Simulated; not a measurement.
The system is BaSi2.

```
Ba Si
1.0
     4.06203    0.00000    0.00000
    -2.03101    3.51782    0.00000
     0.00000    0.00000    5.40911
Ba Si
1 2
Direct
  0.00000 0.00000 0.00000
  0.33333 0.66667 0.43576
  0.66667 0.33333 0.56424
```

The cell is a database's computed one.

| Property | Result |
| --- | --- |
| Program | unnamed code |
| Task | relaxation of cell and atoms |
| Functional | revPBE |
| Dispersion | D3(BJ) |
| Potentials or basis | built-in PAW |
| Cutoff | 420 eV (not typed: the program's choice for these potentials) |
| k mesh | 8 × 8 × 5 |
| Occupations | fermi-dirac, width 0.05 eV |
| Spin | no spin polarisation |

At the start: volume 25.76 Å³/atom.

Problem. How do energy, volume and symmetry change on relaxing?

Solution. It ends after 7 steps and the volume is 24.35 Å³/atom (-5.5 %); space group P-3m1 (No. 164, to 0.05 Å).

Step by step:
```
step  energy change (eV)  largest force (eV/Å)  volume (Å³)
   1              0.0000                0.0914        77.29
   2             -0.0353                0.2153        72.90
   3             -0.0402                0.0793        73.44
   4             -0.0411                0.0223        73.10
   5             -0.0415                0.0067        73.09
   6             -0.0415                0.0003        73.04
   7             -0.0413                0.0003        73.04
```

Final structure:
```
CELL_PARAMETERS angstrom
3.99928 0.00000 0.00000
-1.99964 3.46348 0.00000
0.00000 0.00000 5.27329
ATOMIC_POSITIONS crystal
Ba 0.00000 0.00000 0.00000
Si 0.33333 0.66667 0.43482
Si 0.66667 0.33333 0.56518
```

Caveat: the plane-wave basis is chosen anew once the cell has moved, so the energies of steps on either side of that aren't comparable; pairwise dispersion overbinds metals, which lowers pressure and volume; the PAW data sets come from PBE, with cores solved anew for the run's functional, which leaves a small shift of forces and pressure.

Time and hardware: the revPBE+D3(BJ) cell relaxation behind this (3 atoms in its input) took 16 s on 2 threads of Arm Neoverse N1, with a peak memory of 0.37 GiB. Launch command: `dft run input.yaml --threads 2 --pin off --max-ram 5632MiB --backend cpu --events-out ev --progress --plain --runs-dir out`. The host was shared, and the program was a development build.
